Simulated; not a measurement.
## NaGaSi₂O₆ — 71Ga nuclear quadrupole resonance

Cell: a Materials Project structure (computed, not necessarily an observed phase), taken as it stands.

```
Na Ga Si O
1.0
     4.85981   -4.41232    0.00000
     4.85981    4.41232    0.00000
    -1.64704    0.00000    5.08409
Na Ga Si O
2 2 4 12
Cartesian
  4.4481 1.7730 1.2710
  3.6245 -1.7730 3.8131
  4.4481 -3.5302 1.2710
  3.6245 3.5302 3.8131
  1.6210 0.8005 3.7153
  6.4516 -0.8005 1.3688
  5.6281 0.8005 3.9108
  2.4445 -0.8005 1.1733
  4.6697 0.0752 5.0448
  2.5794 0.0752 2.5813
  3.4029 -0.0752 0.0393
  5.4932 -0.0752 2.5027
  5.0790 2.2713 3.5509
  2.1701 2.2713 4.0753
  2.9936 -2.2713 1.5332
  5.9025 -2.2713 1.0088
  8.0263 -0.6918 1.8665
  0.8698 -0.6918 0.6756
  0.0462 0.6918 3.2176
  7.2028 0.6918 4.4085
```

Atoms are numbered from 1 in the order listed; like atoms form one site, named after its first atom.

Level of theory: DFT, r2SCAN, plane waves and PAW, scalar-relativistic, 500 eV cutoff, Γ-centred 3×3×4 k-points, Fermi–Dirac smearing 0.02 eV.

71Ga: I = 3/2, Q = 107.0 mb (year-2017 value). Static lattice, zero field.

(1) At which frequencies do the 71Ga NQR lines lie?

(2) And for Ga-69 (I = 3/2, Q = 171.0 mb) on Ga?

Answers

(1) For I = 3/2 there is one line, ν = (|C_Q|/2)(1 + η²/3)^½.

| site | atoms | V_zz (10²¹ V/m²) | C_Q (MHz) | η | line frequencies (MHz) |
| --- | --- | --- | --- | --- | --- |
| Ga | 3, 4 | -1.32 | -3.42 | 0.24 | 1.73 |

(2) C_Q scales with Q to -5.46 MHz, with lines at 2.76 MHz.

At this cell the r2SCAN pressure is -7 GPa, so with r2SCAN the cell would shrink if it were relaxed. The entry's cell may itself be off. The largest force is 0.3 eV/Å, so the atoms aren't at the calculated equilibrium and relaxing them would move these values.

The run took 56 s of wall time (56 s of CPU time) and 0.97 GiB at its peak, on 1 thread of Arm Neoverse V1 (aarch64; 8 cores open to the job, memory cap 2.5 GiB, no GPU), a shared host with a load of 0.5 a core.
